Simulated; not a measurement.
Runs of the program on MnPt. It takes space group P4/mmm (No. 123, tetragonal). Conventional cell: a = 2.830 Å, b = 2.830 Å, c = 3.660 Å, α = 90.00°, β = 90.00°, γ = 90.00°. Pt (site symmetry 4/mmm) is surrounded by 8 Mn at 2.71 Å and 4 Pt at 2.83 Å. Mn (site symmetry 4/mmm) is surrounded by 8 Pt at 2.71 Å and 4 Mn at 2.83 Å.

| level | gap on the mesh (eV) | pressure (GPa) | moment (μB) | relaxed volume (Å³/atom) |
| --- | --- | --- | --- | --- |
| revPBE+D3(BJ) | none | 0.0 | 4.42 | (b) |
| PBEsol+D4 | none | 0.0 | 4.29 | 14.21 |
| revPBE+D4 | none | 0.0 | (a) | 14.73 |
| RPBE+D3(BJ) | none | 0.0 | 3.76 | 12.90 |
| PBE+D4 | none | 0.0 | (c) | 14.73 |

Alike in all rows: task relaxation of cell and atoms; potentials or basis built-in PAW; spin collinear, ferromagnetic start; cell relaxed; k mesh 9 × 9 × 7; cutoff (eV) 420; smearing fermi-dirac 0.05 eV.

**Question.** Fill in the values left out.

**Answer.** (a) 4.43; (b) 14.55; (c) 4.41.

Caveats: the plane-wave basis is chosen anew once the cell has moved, so the energies of steps on either side of that aren't comparable; pairwise dispersion overbinds metals, which lowers pressure and volume; the PAW data sets come from PBE, with cores solved anew for the run's functional, which leaves a small shift of forces and pressure (some runs); the volume moved by -12 % from the deposited cell, more than functionals usually miss (some runs).

A k mesh can miss the band edges, and the runs leave out spin-orbit coupling on Pt.

A gap of «none» marks a metal or a gap under the smearing width.

Wall time of the runs with 2 atoms in the input: RPBE+D3(BJ) cell relaxation, 45 s; revPBE+D3(BJ) cell relaxation, 54 s; PBE+D4 cell relaxation, 64 s; revPBE+D4 cell relaxation, 69 s; PBEsol+D4 cell relaxation, 83 s. They ran on 2 threads of AMD EPYC (Zen 3). This isn't a like-for-like benchmark. The hosts were shared, so the times are rough. The program was a development build.
